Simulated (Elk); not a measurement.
# Mg K-edge absorption of GdMg

```
Gd Mg
1.0
     3.83064    0.00000    0.00000
     0.00000    3.83064    0.00000
     0.00000    0.00000    3.83064
Gd Mg
1 1
Direct
  0.50000 0.50000 0.50000
  0.00000 0.00000 0.00000
```

Atoms are numbered in the order listed.

The cell is the one relaxed in the Materials Project (mp-2636), not relaxed further here; entries there can be hypothetical.

Where the f shell is localised, expect the real compound to differ from this run without U.

Runs of this kind can end on a higher state of the open shell or of the magnetic order, so this needn't be the ground state of the method.

No spin–orbit coupling, which matters for the heavy atoms here.

Theory: Elk 11.2.3 with local patches, DFT, PBE, all-electron APW+lo, Dirac cores, scalar-relativistic bands.

The runs use a Γ-centred 8×8×8 k mesh, Fermi–Dirac smearing of 0.272 eV, R·Kmax = 8 on the mean sphere radius, lmax = 10, spin-polarised from start moments Gd1 up, ending with a cell moment of 7.27 μB; Elk's stock basis has no local orbital for empty d or f shells, so empty levels can lie too high; no run of a second program bears this one out, and levels, gaps and moments can depend on Elk's basis and start.

The Mg 1s shell is put among the bands by a local orbital, and Im ε is summed over dipole transitions between independent particles: no core hole and no many-body shifts, Lorentzian width 0.27 eV, then smoothed by a Gaussian of σ = 0.45 eV. The mean is that of the xx, yy and zz components. Energies count from the threshold (the core level to the lowest empty state), 1255 eV on the Kohn–Sham scale; measured edges lie higher. Heights depend on the basis, and the smearing of the occupations adds weight just under the threshold. Peak positions grow less certain, by 1 to 2 eV, past some 12 eV over an onset, and fine ripples come from the finite k mesh.

Intensity scaled to 100 at the maximum of the mean:

```csv
E − threshold (eV),mean
-1.5,5
-0.7,14
0.1,29
0.9,36
1.7,41
2.5,38
3.3,26
4.1,25
4.9,37
5.7,49
6.5,57
7.3,68
8.1,81
8.9,85
9.7,90
10.4,100
11.2,95
12.0,96
12.8,89
13.6,71
14.4,61
15.2,49
16.0,38
16.8,36
17.6,46
```

Problem. List the distinct peaks of the mean spectrum (prominence of 5 units or more within this range), on the full energy grid.

Solution. 2.0 eV (41), 10.6 eV (100).

Run time: the Elk run behind this (2 atoms in its input) needed 4.4 min on one thread (processor not recorded). Launch command: `OMP_NUM_THREADS=1 elk`.
